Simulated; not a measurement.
## CrB under pressure: fit and missing row

CrB, Cmcm, a = 2.925 Å, b = 7.837 Å, c = 2.914 Å. The structure is a COD entry; whether it is the stable form wasn't checked. The program: PBE, PAW, 420 eV, Γ-centred 16×16×14 mesh on 4 atoms, Gaussian smearing 0.10 eV; no spin polarisation. Cell and atoms are relaxed at each pressure, and no other structure is tried, so the rows at high pressure may lie past a change of phase.

```tsv
V (Å³/atom)	P (GPa)
?	60.02
7.676	29.99
7.977	15.00
8.140	7.99
8.267	3.01
8.349	-0.01
8.436	-3.02
```

**Question.** Take V0 = 8.349 Å³/atom, count pressures from its P0 = -0.01 GPa, fit the third-order Birch–Murnaghan form to the other rows, and predict the missing volume.

**Answer.** With the Eulerian strain f = ½[(V0/V)^(2/3) − 1] and y = (P − P0)/[3f(1 + 2f)^(5/2)], the form is the line y = B0 + 1.5 B0 (B0′ − 4) f. Rows (f, y): 0.02881, 301.7; 0.01543, 300.5; 0.00852, 300.0; 0.00330, 300.1; -0.00344, 296.7. Means f = 0.01052, y = 299.80; Σ(Δf)² = 0.0006096, ΣΔfΔy = 0.07890; the slope is their ratio. y = 298.4 + 129.4 f GPa, so B0 = 298.4 GPa and B0′ = 4 + 2 × (129.4)/(3 × 298.4) = 4.29. P = 60.02 GPa is met at f = 0.05137 (y = 305.05), so V = V0 (1 + 2f)^(−3/2) = 7.210 Å³/atom. The run gave 7.203 Å³/atom, so the fit is 0.007 Å³/atom too high, 0.57 % of the span of the series, against an rms of 0.0005 Å³/atom on the fitted rows. The row lies outside the fitted range. A fourth-order term fitted to the same rows gives P = 59.08 GPa at this row's volume (the line 60.54, the run 60.02), no gain. Also, this row ran on the mesh 16×16×16, its neighbour on 16×16×14, which can shift it a little.

Spin polarisation was left out, and a magnetic state may lie lower. The mesh isn't the same in all rows (16×16×14, 16×16×16).

Timing: 7 of the runs behind this (inputs of 4 atoms) needed 34 to 99 s of wall time each (median 41 s), on one thread of AMD EPYC 9R45 (Zen 5) or Intel Xeon Platinum 8259CL (Skylake/Cascade Lake). Of these: PBE cell relaxation, 99 s. Launch command: `dft run input.yaml --threads 1 --pin off --max-ram 2560MiB --backend cpu --events-out ev --progress --plain --runs-dir out`. The hosts were shared with other jobs. The program was a development build.
